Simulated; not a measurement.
Crystal: SrIn2.

```xyz
6
Lattice="5.0444 0.0000 0.0000 -2.5222 4.3686 0.0000 0.0000 0.0000 8.1153" Properties=species:S:1:pos:R:3 pbc="T T T"
In    2.5222    1.4562    0.3775
In    0.0000    2.9124    4.4351
In    2.5222    1.4562    3.6802
In    0.0000    2.9124    7.7379
Sr    0.0000    0.0000    2.0288
Sr    0.0000    0.0000    6.0865
```

The cell comes from a database or a generator and needn't be the stable form of this composition.

```yaml
Program: an electronic-structure code
Task: single point
Functional: PBE
Potentials_or_basis: built-in PAW
Cutoff: "420 eV (not typed: the program's choice for these potentials)"
k_mesh: 6 × 6 × 4
Occupations: fermi-dirac, width 0.05 eV
Spin: no spin polarisation
```

On this cell: pressure 0.9 GPa; largest force 0.025 eV/Å; band gap on the k mesh none (metal or under the smearing width).

The same run follows on a disturbed copy (atoms moved at random, drawn with an rms of 0.05 Å):

```
CELL_PARAMETERS angstrom
5.04445 0.00000 0.00000
-2.52222 4.36862 0.00000
0.00000 0.00000 8.11531
ATOMIC_POSITIONS crystal
In 0.65691 0.32865 0.05108
In 0.33510 0.66590 0.54306
In 0.66147 0.32173 0.45239
In 0.33743 0.67311 0.94887
Sr 0.99976 0.00042 0.24876
Sr 0.99981 0.99776 0.75121
```

Question: What does the disturbed cell give?

Answer: The energy (extrapolated to zero smearing) moves by +4.0 meV/atom; pressure 1.0 GPa; largest force 0.326 eV/Å; band gap on the k mesh none (metal or under the smearing width).

Forces on the atoms (eV/Å):
```
In   0.192  0.188 -0.184
In  -0.038 -0.170  0.028
In   0.009  0.259  0.052
In  -0.115 -0.226  0.152
Sr  -0.049 -0.116  0.023
Sr   0.000  0.064 -0.071
```

Stress tensor (GPa, compression positive):
```
 1.37  0.02 -0.04
 0.02  1.17 -0.01
-0.04 -0.01  0.43
```

Of two timed runs behind this (PBE single point; inputs of 6 atoms), the shorter took 6.6 s of wall time and the longer 25 s, on 2 threads of Arm Neoverse V1. Launch command: `dft run input.yaml --threads 2 --pin off --max-ram 5120MiB --backend cpu --events-out ev --progress --plain --runs-dir out`. The hosts were shared with other jobs. The program was a development build.
